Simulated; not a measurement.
Input, command and steps of a relaxation.

```yaml
crystal:
  lattice:
    - [-6.9904608496, 0.0, -7.6244023615]
    - [3.4952304248, 6.0539166799, -7.6244023615]
    - [3.4952304248, -6.0539166799, -7.6244023615]
  atoms:
    - { symbol: Te, position: [0.576435437, 0.2515608788, 0.4136227098] }
    - { symbol: Te, position: [0.2369836405, 0.9121064085, 0.0741823789] }
    - { symbol: Te, position: [0.4120766192, 0.0893623278, 0.745547578] }
    - { symbol: Te, position: [0.9083146284, 0.087315025, 0.2513771179] }
    - { symbol: Te, position: [0.414103102, 0.583513378, 0.249388591] }
    - { symbol: Te, position: [0.075856113, 0.2575391343, 0.9119979761] }
    - { symbol: Te, position: [0.7348563672, 0.9110202336, 0.5754242604], spin: 0.143 }
    - { symbol: Te, position: [0.5821252931, 0.7499738154, 0.9130520728], spin: 0.143 }
    - { symbol: Te, position: [0.2350372023, 0.4119145396, 0.5731331043] }
    - { symbol: Te, position: [0.0747413429, 0.7510597859, 0.4195764608] }
    - { symbol: Te, position: [0.7366919847, 0.4111415744, 0.0722154066] }
    - { symbol: Te, position: [0.9103373192, 0.5807127663, 0.7410330693], spin: 0.143 }
    - { symbol: Te, position: [0.7451930632, 0.4202905602, 0.5823627725] }
    - { symbol: Te, position: [0.4127466708, 0.0878887528, 0.2499550056] }
    - { symbol: Te, position: [0.5844085109, 0.2621943148, 0.9247640397] }
    - { symbol: Te, position: [0.0875442099, 0.2596749613, 0.4241248783] }
    - { symbol: Te, position: [0.5869278317, 0.7626948701, 0.4217455152] }
    - { symbol: Te, position: [0.2458280488, 0.4222631499, 0.0845819457] }
    - { symbol: Te, position: [0.9148334436, 0.0853301146, 0.7507071122], spin: 0.143 }
    - { symbol: Te, position: [0.7466964981, 0.9224337355, 0.0835062711], spin: 0.143 }
    - { symbol: Te, position: [0.4104600482, 0.5885636912, 0.7504215647] }
    - { symbol: Te, position: [0.2472819364, 0.9210572741, 0.5843208143] }
    - { symbol: Te, position: [0.9133284728, 0.5884273429, 0.2476762983] }
    - { symbol: Te, position: [0.0996470784, 0.7736973718, 0.9343552382], spin: 0.143 }
    - { symbol: Mo, position: [-0.0162175743, 0.5121105211, 0.4963960637] }
    - { symbol: Mo, position: [0.6611460557, 0.1598472933, 0.1759370245] }
    - { symbol: Mo, position: [0.8369274444, 0.3342862248, 0.8210164782] }
    - { symbol: Mo, position: [0.3387789502, 0.3363078953, 0.3218715112] }
    - { symbol: Mo, position: [0.8395607128, 0.8368841485, 0.3212302277] }
    - { symbol: Mo, position: [0.4839333699, 0.514870811, -0.0010910885] }
    - { symbol: Mo, position: [0.1616472509, 0.1592183681, 0.676803204] }
    - { symbol: Mo, position: [-0.0200181996, 0.0228324587, 0.0007803147] }
    - { symbol: Mo, position: [0.6592183351, 0.658898261, 0.6741762932] }
    - { symbol: Mo, position: [0.4846347221, 0.013931709, 0.4983806077] }
    - { symbol: Mo, position: [0.1635168515, 0.6551147707, 0.1849206805] }
    - { symbol: Mo, position: [0.3476823011, 0.8387425013, 0.817134483] }
    - { symbol: O, position: [1.0193994357, 0.6941778097, 0.8565879127], spin: 0.143 }
  host:
    lattice:
      - [3.4952304248, 0.0, 0.0]
      - [-1.7476152124, 3.0269583399, 0.0]
      - [0.0, 0.0, 7.6244023615]
    atoms:
      - { symbol: Te, position: [0.3333333333, 0.6666666667, 0.7614150794] }
      - { symbol: Te, position: [0.3333333333, 0.6666666667, 0.2385849206] }
      - { symbol: Mo, position: [0.0, 0.0, 0.0] }
total_charge: -1
basis:
  ecutwfc: 420
  xc_grid: 2
kpoints:
  mp_grid: { grid: [2, 2, 2], shift: [0.5, 0.5, 0.5] }
hamiltonian:
  xc: pbe
  dispersion: d3bj
scf:
  occupations: { method: gaussian, width: 0.01 }
output:
  forces: true
  stress: false
  eigenvalues: true
  populations: true
  charged_corrections:
    defect_position: [0.83333333, 0.83333333, 0.83333333]
    epsilon: [[19.8801, 0.0, 0.0], [0.0, 19.8801, 0.0], [0.0, 0.0, 6.5735]]
  write_density: true
  write_potential: true
  elf: true
  volumetric_format: npy
magnetization:
  spin_polarized: true
relax:
  adjacent_minimum: "off"
  f_tol: 0.025
  max_steps: 45
```

```bash
dft run input.yaml --threads 4 --pin off --max-ram 10240MiB --backend cpu --events-out ev --progress --plain --runs-dir out
```

Theory: DFT PBE+D3(BJ), scalar-relativistic, plane waves, PAW.

The cell holds a point defect: O interstitial, charge −1.

Of 5 frames 5 are shown, positions in Å and forces in eV/Å; the SCF threshold varies from step to step. The mark taken_back stands on steps that the optimiser undid.

```xyz
37
Lattice="-6.9905 0.0000 -7.6244 3.4952 6.0539 -7.6244 3.4952 -6.0539 -7.6244" Properties=species:S:1:pos:R:3:forces:R:3 pbc="T T T" step=1 free_energy_over_end_meV_per_atom=2.45
Te   -1.7046   -0.9811   -9.4666    0.0000    0.0030   -0.0347
Te    1.7907    5.0727   -9.3267    0.0033   -0.0002    0.0273
Te    0.0376   -3.9725   -9.5075    0.0146    0.0132   -0.0869
Te   -5.1657   -0.9932   -9.5077    0.0126   -0.0166   -0.0781
Te    0.0164    2.0228   -9.5077   -0.0132   -0.0013   -0.0747
Te    3.5575   -3.9620   -9.4954   -0.0024   -0.0065   -0.0628
Te    0.0585    2.0317  -16.9361   -0.1556    0.0363    0.0132
Te    1.7433   -0.9873  -17.1179   -0.0555   -0.0214   -0.0870
Te    1.7999   -0.9760   -9.3024   -0.0385   -0.0161   -0.0728
Te    3.5692    2.0068   -9.4953    0.0064    0.0276   -0.0557
Te   -3.4604    2.0518   -9.3021    0.0067    0.0269   -0.0728
Te   -1.7439   -0.9706  -17.0183    0.3805   -0.1113   -0.0157
Te   -1.7047   -0.9812  -13.3263    0.0057   -0.0092    0.0243
Te   -1.7044   -0.9811   -5.7228    0.0018    0.0004    0.0163
Te    0.0634   -4.0111  -13.5056    0.0074    0.0039    0.0888
Te    1.7781   -0.9956   -5.8810   -0.0078   -0.0162    0.0896
Te    0.0370    2.0641  -13.5056   -0.0141    0.0039    0.0640
Te    0.0531    2.0443   -5.7387   -0.0265   -0.0275    0.0546
Te   -3.4730   -4.0281  -13.3493    0.1231    0.0422    0.1758
Te   -1.7038    5.0788  -13.3628   -0.0146    0.0250    0.0483
Te    1.8108   -0.9799  -13.3385   -0.0569   -0.0059    0.0543
Te    3.5330    2.0386  -13.3630   -0.0360    0.0576    0.0611
Te   -3.4622    2.0629  -13.3384    0.0153   -0.0030    0.0601
Te    5.2735   -0.9726  -13.7826    0.1623   -0.1165   -2.2873
Mo    3.6383    0.0951   -7.5656   -0.1576    0.1152    0.1716
Mo   -3.4481   -0.0974   -7.6010    0.0102    0.0098   -0.0002
Mo   -1.8125   -2.9466  -15.1896   -0.0510    0.0250   -0.0022
Mo   -0.0677    0.0874   -7.6012    0.0040   -0.0005    0.0126
Mo   -1.8210    3.1217  -15.2311    0.0830   -0.0508   -0.0648
Mo   -1.5871    3.1236   -7.6070   -0.0116   -0.0096    0.0085
Mo    1.7921   -3.1334   -7.6066   -0.0505    0.0185   -0.0668
Mo    0.2225    0.1335   -0.0274   -0.0517   -0.0542    0.1246
Mo    0.0512   -0.0925  -15.1900   -0.0653   -0.0349   -0.0818
Mo   -1.5972   -2.9328   -7.6011    0.0303   -0.0004    0.0195
Mo    1.7931    2.8465   -7.6515    0.0006    0.0566    0.1487
Mo    3.3572    0.1308  -15.2759   -0.0548    0.0328    0.1020
O    -1.7058   -0.9832  -19.5960   -0.0042    0.0040    1.7791
37
Lattice="-6.9905 0.0000 -7.6244 3.4952 6.0539 -7.6244 3.4952 -6.0539 -7.6244" Properties=species:S:1:pos:R:3:forces:R:3 pbc="T T T" step=2 free_energy_over_end_meV_per_atom=5.94 taken_back
Te   -1.7127   -0.9736   -9.4754    0.0073   -0.0374    0.1129
Te    1.7871    5.0676   -9.2870   -0.0587    0.0107   -0.3582
Te    0.0333   -3.9671   -9.5158   -0.0420   -0.0864    0.2161
Te   -5.1523   -0.9893   -9.5248   -0.0959    0.0548    0.1959
Te   -0.0058    2.0078   -9.5190    0.0575    0.0552    0.1542
Te    3.5668   -3.9521   -9.5090   -0.0522    0.0272    0.1702
Te   -0.0156    2.0508  -16.9377    0.3848   -0.0559    0.0349
Te    1.7029   -0.9954  -17.1305    0.3631    0.0911    0.2310
Te    1.7917   -0.9936   -9.3250    0.1612    0.0319    0.2167
Te    3.5764    2.0103   -9.5038   -0.0522   -0.1099    0.1212
Te   -3.4602    2.0709   -9.3382    0.0224   -0.1368    0.2212
Te   -1.6060   -1.0003  -17.0440   -0.9410    0.1831   -0.0295
Te   -1.7036   -0.9817  -13.3162   -0.0648    0.0728   -0.1469
Te   -1.7144   -0.9804   -5.7221   -0.0063    0.0008   -0.0872
Te    0.0579   -4.0034  -13.4595    0.0216   -0.0190   -0.2585
Te    1.7805   -1.0060   -5.8469    0.0262    0.0259   -0.2605
Te    0.0214    2.0734  -13.4739    0.0269    0.0278   -0.1499
Te    0.0214    2.0116   -5.7158    0.1338    0.1539   -0.1294
Te   -3.4068   -3.9913  -13.2921   -0.4158   -0.2053   -0.3274
Te   -1.6900    5.1004  -13.3401   -0.0227   -0.0728   -0.1115
Te    1.7562   -0.9889  -13.3089    0.3736    0.0414   -0.1348
Te    3.4998    2.0816  -13.3432    0.2116   -0.3185   -0.1572
Te   -3.4475    2.0434  -13.3160   -0.0901    0.0262   -0.1367
Te    5.3275   -1.0171  -13.9273   -0.5638    0.4505    0.6063
Mo    3.6364    0.0854   -7.5682    0.2476   -0.1260   -0.2256
Mo   -3.4483   -0.0681   -7.6026   -0.0326   -0.0527    0.0119
Mo   -1.7980   -2.9408  -15.1893    0.0830   -0.0779   -0.0246
Mo   -0.0627    0.0707   -7.5984   -0.0342    0.0598   -0.0240
Mo   -1.8226    3.1334  -15.2215   -0.1857    0.0563    0.1113
Mo   -1.6072    3.1171   -7.5976    0.0162    0.0213   -0.0009
Mo    1.7985   -3.1377   -7.5963    0.0457    0.0119    0.1229
Mo    0.2618    0.1620   -0.0160    0.3058    0.1913   -0.2783
Mo    0.0423   -0.0753  -15.1851    0.1458    0.0623    0.2231
Mo   -1.6242   -2.9325   -7.6077   -0.0707   -0.0094   -0.0355
Mo    1.7850    2.7879   -7.6388    0.0034   -0.2851   -0.3106
Mo    3.3072    0.1440  -15.2534    0.0538   -0.0146   -0.1851
O    -1.6619   -0.9889  -19.6951    0.0374   -0.0482    0.6220
37
Lattice="-6.9905 0.0000 -7.6244 3.4952 6.0539 -7.6244 3.4952 -6.0539 -7.6244" Properties=species:S:1:pos:R:3:forces:R:3 pbc="T T T" step=3 free_energy_over_end_meV_per_atom=0.77
Te   -1.7047   -0.9810   -9.4649    0.0024    0.0021   -0.0308
Te    1.7903    5.0724   -9.3504   -0.0019    0.0006    0.1600
Te    0.0372   -3.9721   -9.5167   -0.0066   -0.0146    0.0123
Te   -5.1659   -0.9948   -9.5145   -0.0100    0.0141    0.0119
Te    0.0134    2.0229   -9.5153    0.0152    0.0010    0.0095
Te    3.5571   -3.9603   -9.5028    0.0013   -0.0247    0.0131
Te    0.0394    2.0360  -16.9385    0.0075    0.0017    0.0087
Te    1.7390   -0.9880  -17.1264    0.0205    0.0120    0.0099
Te    1.8008   -0.9792   -9.3132   -0.0074    0.0069    0.0005
Te    3.5689    2.0056   -9.5023   -0.0213    0.0114    0.0096
Te   -3.4615    2.0557   -9.3143   -0.0003   -0.0143    0.0052
Te   -1.7075   -0.9794  -17.0039    0.0091   -0.0026   -0.0690
Te   -1.7057   -0.9800  -13.3315    0.0000    0.0025    0.0056
Te   -1.7050   -0.9811   -5.7339    0.0012    0.0022    0.0211
Te    0.0660   -4.0104  -13.4944   -0.0135   -0.0069   -0.0056
Te    1.7752   -1.0013   -5.8707   -0.0032    0.0153    0.0002
Te    0.0334    2.0690  -13.4950    0.0134   -0.0103   -0.0027
Te    0.0503    2.0434   -5.7388   -0.0001   -0.0266    0.0113
Te   -3.4671   -4.0281  -13.3339    0.0309    0.0124    0.0134
Te   -1.7064    5.0826  -13.3642    0.0180    0.0101    0.0107
Te    1.8136   -0.9826  -13.3352   -0.0201    0.0136    0.0167
Te    3.5311    2.0395  -13.3625   -0.0232    0.0086    0.0083
Te   -3.4640    2.0674  -13.3319   -0.0005   -0.0217    0.0060
Te    5.2853   -0.9808  -13.8133   -0.0024   -0.0042    0.6318
Mo    3.6237    0.1022   -7.5615   -0.0163   -0.0115    0.0037
Mo   -3.4527   -0.0875   -7.6048   -0.0349    0.0240    0.0096
Mo   -1.8127   -2.9586  -15.1862    0.0229   -0.0243   -0.0016
Mo   -0.0580    0.0875   -7.6042    0.0297    0.0162    0.0070
Mo   -1.8218    3.1191  -15.2328   -0.0031    0.0049   -0.0014
Mo   -1.5917    3.1220   -7.6094    0.0008    0.0052    0.0025
Mo    1.7912   -3.1337   -7.6094    0.0019    0.0000    0.0002
Mo    0.2197    0.1346   -0.0286    0.0584    0.0372   -0.0305
Mo    0.0614   -0.0831  -15.1870   -0.0049    0.0251    0.0010
Mo   -1.6017   -2.9417   -7.6045   -0.0124   -0.0367    0.0059
Mo    1.7927    2.8475   -7.6525    0.0051   -0.0678   -0.0264
Mo    3.3576    0.1297  -15.2775   -0.0587    0.0411   -0.0335
O    -1.7068   -0.9788  -19.5157    0.0024   -0.0020   -0.7945
37
Lattice="-6.9905 0.0000 -7.6244 3.4952 6.0539 -7.6244 3.4952 -6.0539 -7.6244" Properties=species:S:1:pos:R:3:forces:R:3 pbc="T T T" step=4 free_energy_over_end_meV_per_atom=0.06
Te   -1.7057   -0.9805   -9.4647   -0.0009   -0.0007    0.0146
Te    1.7895    5.0726   -9.3202    0.0009    0.0000   -0.0210
Te    0.0352   -3.9682   -9.5148    0.0059    0.0029    0.0008
Te   -5.1638   -0.9938   -9.5141   -0.0019   -0.0060    0.0018
Te    0.0119    2.0205   -9.5144   -0.0051    0.0048    0.0003
Te    3.5576   -3.9586   -9.5014   -0.0038    0.0027    0.0056
Te    0.0393    2.0375  -16.9325   -0.0101    0.0044    0.0097
Te    1.7372   -0.9880  -17.1255    0.0002   -0.0042    0.0063
Te    1.7987   -0.9787   -9.3077    0.0022   -0.0111    0.0106
Te    3.5708    2.0040   -9.5016    0.0052    0.0026    0.0058
Te   -3.4586    2.0529   -9.3086    0.0075    0.0063    0.0101
Te   -1.7054   -0.9812  -17.0263    0.0001   -0.0005    0.0060
Te   -1.7054   -0.9811  -13.3253    0.0013   -0.0006   -0.0161
Te   -1.7058   -0.9807   -5.7237   -0.0010    0.0000   -0.0096
Te    0.0633   -4.0092  -13.4962    0.0082    0.0058   -0.0076
Te    1.7781   -0.9976   -5.8730    0.0019   -0.0122   -0.0076
Te    0.0332    2.0647  -13.4968   -0.0106    0.0049   -0.0069
Te    0.0483    2.0399   -5.7298   -0.0061    0.0067   -0.0005
Te   -3.4581   -4.0210  -13.3301   -0.0087    0.0031   -0.0007
Te   -1.7037    5.0822  -13.3545   -0.0036   -0.0078   -0.0023
Te    1.8037   -0.9785  -13.3304    0.0021   -0.0086   -0.0009
Te    3.5288    2.0440  -13.3543    0.0077    0.0034   -0.0003
Te   -3.4612    2.0570  -13.3295    0.0082    0.0063   -0.0014
Te    5.2844   -0.9815  -13.8440    0.0040   -0.0005    0.0073
Mo    3.6355    0.0946   -7.5655   -0.0041    0.0357    0.0055
Mo   -3.4534   -0.0915   -7.5994    0.0080   -0.0216   -0.0058
Mo   -1.8103   -2.9484  -15.1899   -0.0322   -0.0094    0.0059
Mo   -0.0631    0.0889   -7.5994   -0.0156    0.0098   -0.0065
Mo   -1.8243    3.1223  -15.2293   -0.0162    0.0072    0.0030
Mo   -1.5882    3.1247   -7.6050    0.0166    0.0033    0.0023
Mo    1.7917   -3.1358   -7.6051   -0.0065   -0.0174    0.0029
Mo    0.2394    0.1452   -0.0250    0.0035    0.0017   -0.0182
Mo    0.0505   -0.0888  -15.1899    0.0270   -0.0158    0.0064
Mo   -1.6011   -2.9383   -7.5995    0.0232    0.0113   -0.0062
Mo    1.7925    2.8241   -7.6493   -0.0006   -0.0057   -0.0183
Mo    3.3376    0.1427  -15.2740   -0.0050   -0.0007   -0.0162
O    -1.7045   -0.9816  -19.5918   -0.0015   -0.0002    0.0438
37
Lattice="-6.9905 0.0000 -7.6244 3.4952 6.0539 -7.6244 3.4952 -6.0539 -7.6244" Properties=species:S:1:pos:R:3:forces:R:3 pbc="T T T" step=5 free_energy_over_end_meV_per_atom=0.00
Te   -1.7050   -0.9807   -9.4705    0.0011   -0.0001   -0.0003
Te    1.7898    5.0724   -9.3208   -0.0008    0.0002    0.0186
Te    0.0357   -3.9714   -9.5223   -0.0086   -0.0081   -0.0005
Te   -5.1660   -0.9929   -9.5206   -0.0024    0.0109   -0.0004
Te    0.0139    2.0221   -9.5217    0.0109   -0.0039   -0.0003
Te    3.5567   -3.9607   -9.5067    0.0058   -0.0054   -0.0014
Te    0.0369    2.0390  -16.9164    0.0050   -0.0044    0.0148
Te    1.7396   -0.9875  -17.1301    0.0020    0.0077   -0.0014
Te    1.7994   -0.9820   -9.2919    0.0007    0.0071    0.0147
Te    3.5688    2.0059   -9.5072   -0.0078   -0.0022   -0.0018
Te   -3.4572    2.0548   -9.2924   -0.0058   -0.0018    0.0148
Te   -1.7057   -0.9803  -17.0281   -0.0005    0.0007    0.0022
Te   -1.7057   -0.9803  -13.3216   -0.0006    0.0005   -0.0053
Te   -1.7050   -0.9807   -5.7194    0.0008   -0.0003   -0.0027
Te    0.0651   -4.0081  -13.5115   -0.0069   -0.0045   -0.0144
Te    1.7779   -1.0008   -5.8878   -0.0011    0.0101   -0.0142
Te    0.0312    2.0670  -13.5118    0.0081   -0.0037   -0.0145
Te    0.0507    2.0405   -5.7245    0.0112   -0.0047    0.0003
Te   -3.4608   -4.0248  -13.3225    0.0105   -0.0064    0.0031
Te   -1.7053    5.0838  -13.3499   -0.0014    0.0111    0.0005
Te    1.8083   -0.9790  -13.3234    0.0009    0.0119    0.0031
Te    3.5284    2.0411  -13.3486   -0.0095   -0.0084    0.0003
Te   -3.4636    2.0612  -13.3216   -0.0113   -0.0054    0.0036
Te    5.2849   -0.9818  -13.8470   -0.0013   -0.0001   -0.0213
Mo    3.6467    0.1082   -7.5637   -0.0119   -0.0080   -0.0006
Mo   -3.4535   -0.1083   -7.6005   -0.0175    0.0107    0.0019
Mo   -1.8284   -2.9432  -15.1881    0.0115   -0.0125   -0.0010
Mo   -0.0761    0.0984   -7.6006    0.0146    0.0049    0.0014
Mo   -1.8432    3.1329  -15.2292    0.0036   -0.0008    0.0002
Mo   -1.5694    3.1338   -7.6050   -0.0038    0.0029    0.0003
Mo    1.7902   -3.1578   -7.6050    0.0036    0.0036    0.0002
Mo    0.2442    0.1484   -0.0257    0.0124    0.0024   -0.0033
Mo    0.0552   -0.1049  -15.1881    0.0058    0.0118   -0.0007
Mo   -1.5847   -2.9313   -7.6005   -0.0064   -0.0156    0.0012
Mo    1.7924    2.8180   -7.6501   -0.0036   -0.0075   -0.0027
Mo    3.3331    0.1454  -15.2746   -0.0075    0.0080   -0.0032
O    -1.7054   -0.9816  -19.5930    0.0002   -0.0003    0.0089
```

The run took 10 min on 4 threads of Intel(R) Xeon(R) 6975P-C (Granite Rapids), on a shared host, peak memory 6.2 GiB.

Spin-orbit coupling is left out, which matters for the bands of heavy elements.